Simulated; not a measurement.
**H5NO, one structure, two calculations**

Cell: a computed structure from the Materials Project (it need not be an observed phase), taken as it stands.

Space group P2_12_12_1 (No. 19); a = 5.0854, b = 6.1960, c = 7.8345 Å.

```csv
site,Wyckoff,site symmetry,x,y,z
H1,4a,1,0.7508,0.7157,0.3617
H2,4a,1,0.7425,0.6991,0.5636
H3,4a,1,0.4206,0.4230,0.3743
H4,4a,1,0.7600,0.3038,0.5940
H5,4a,1,0.0962,0.4219,0.3761
N,4a,1,0.7417,0.8364,0.1638
O,4a,1,0.7621,0.6101,0.4616
```

One atom of each set is listed.

First run. Computed with an electronic-structure code: DFT, PBE, plane waves and PAW, scalar-relativistic, 420 eV cutoff, Γ-centred 4×4×3 k-points, Fermi–Dirac smearing 0.02 eV.

```json
{"site": "H1", "V_zz (10²¹ V/m²)": "2.22", "η": "0.18"}
{"site": "H2", "V_zz (10²¹ V/m²)": "4.18", "η": "0.10"}
{"site": "H3", "V_zz (10²¹ V/m²)": "3.24", "η": "0.11"}
{"site": "H4", "V_zz (10²¹ V/m²)": "3.33", "η": "0.09"}
{"site": "H5", "V_zz (10²¹ V/m²)": "3.25", "η": "0.12"}
{"site": "N", "V_zz (10²¹ V/m²)": "-6.69", "η": "0.02"}
{"site": "O", "V_zz (10²¹ V/m²)": "-13.71", "η": "0.91"}
```

Second run. The same atoms and settings, except that the functional is PBEsol.

(1) Given the first result, estimate the second.

Answers

(1) 

```
site    V_zz     η  change of V_zz
  H1    2.27  0.17           +0.05
  H2    4.21  0.10           +0.03
  H3    3.28  0.11           +0.04
  H4    3.37  0.09           +0.04
  H5    3.29  0.11           +0.04
   N   -6.40  0.02           +0.29
   O  -13.15  0.92           +0.56
```

The largest change of V_zz is on O, from -13.71 to -13.15. In per cent, |V_zz| changes by +1 to +2 on H, -4 on N, -4 on O (all sites that start above 0.5).

The lattice is static: at room temperature NH₃ and water may turn and average the couplings of their hydrogen.
For the first run: The largest force is 0.3 eV/Å, so the atoms aren't at the calculated equilibrium and relaxing them would move these values.

Timing: of two timed runs behind this (inputs of 28 atoms), the shorter took 38 s of wall time and the longer 40 s, on one thread of Arm Neoverse V1. Launch command: `dft run input.yaml --threads 1 --pin off --max-ram 2560MiB --backend cpu --events-out ev --progress --plain --runs-dir out`. The hosts were shared with other jobs. The program was a development build.
